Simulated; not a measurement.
The system is Pt.

```
Pt
1.0
     0.00000    1.96090    1.96090
     1.96090    0.00000    1.96090
     1.96090    1.96090    0.00000
Pt
1
Direct
  0.00000 0.00000 0.00000
```

Program: an electronic-structure code. Alike in all runs: cell as given; basis error allowed 0.001 eV/atom.

Q: Order these runs on this cell by their pressure, lowest first.
A. level BLYP; potentials or basis all-electron LAPW, scalar-relativistic; spin off; k mesh 12 × 12 × 12; cutoff (eV) 270; smearing fermi-dirac 0.05 eV
B. level RPBE; potentials or basis all-electron LAPW, scalar-relativistic; spin off; k mesh 12 × 12 × 12; cutoff (eV) 271; smearing gaussian 0.02 eV
C. level r2SCAN; potentials or basis all-electron LAPW, scalar-relativistic; spin off; k mesh 12 × 12 × 12; cutoff (eV) 270; smearing fermi-dirac 0.05 eV
D. level LDA; potentials or basis all-electron LAPW, relativistic spinors; spin SOC, no magnetisation; k mesh 9 × 9 × 9; cutoff (eV) 270; smearing fermi-dirac 0.05 eV

A: D (-6.2 GPa), C (4.2 GPa), B (14.4 GPa), A (25.6 GPa).

Caveats: so large a pressure means that the cell lies far from this level's equilibrium, or that cutoff or potentials fall short (some runs); the k mesh is thin for a metal, which can move the energy by tens of meV per atom (some runs).

Runs at the PBE level aren't shown here.

Wall-clock times: RPBE single point, 11 s; BLYP band structure, 13 s; r2SCAN band structure, 15 s; LDA band structure with spin-orbit coupling, 66 s. They ran on one thread of Arm Neoverse V1. This isn't a like-for-like benchmark. The hosts were shared, so the times are rough. The program was a development build.
